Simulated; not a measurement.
CsCSN: field gradients at two levels of theory

Cell: a Materials Project structure (computed, not necessarily an observed phase).

Space group Pnma (No. 62); a = 8.1294, b = 6.4396, c = 8.5098 Å.

```csv
site,Wyckoff,site symmetry,x,y,z
Cs,4c,.m.,0.6805,0.2500,0.3952
C,4c,.m.,0.6735,0.2500,0.9411
S,4c,.m.,0.9759,0.7500,0.3126
N,4c,.m.,0.2850,0.2500,0.4678
```

One atom of each set is listed.

First run. The numbers come from a DFT calculation (PBE, plane waves and PAW, scalar-relativistic, 420 eV cutoff, Γ-centred 4×5×4 k-points, Fermi–Dirac smearing 0.02 eV).

```csv
site,V_zz (10²¹ V/m²),η
Cs,-3.20,0.07
C,-2.97,0.01
S,21.2,0.05
N,-4.34,0.06
```

Second run. The same atoms and settings, except that the functional is r2SCAN and the cutoff is 500 eV.

(1) Given the first result, estimate the second.

## Answers

(1) 

```tsv
site	V_zz	η	change of V_zz
Cs	-3.43	0.10	-0.23
C	-3.30	0.01	-0.33
S	21.4	0.06	+0.24
N	-4.36	0.07	-0.02
```

The largest change of V_zz is on C, from -2.97 to -3.30. In per cent, |V_zz| changes by +7 on Cs, +11 on C, +1 on S, +1 on N (all sites that start above 0.5).

Without spin–orbit coupling (the program notes it for Cs) the gradients can shift by some per cent, and by up to a factor of two, as the program warns.
For the first run: The largest force is 0.5 eV/Å, so the atoms aren't at the calculated equilibrium and relaxing them would move these values.
For the second run: The largest force is 1.2 eV/Å, so the atoms aren't at the calculated equilibrium and relaxing them would move these values.

Timing: of two timed runs behind this (inputs of 16 atoms), the shorter needed 2.2 min of wall time and the longer 4.2 min, on one thread of Arm Neoverse N1. Launch command: `dft run input.yaml --threads 1 --pin off --max-ram 2560MiB --backend cpu --events-out ev --progress --plain --runs-dir out`. The hosts were shared, so the times are rough. The program was a development build.
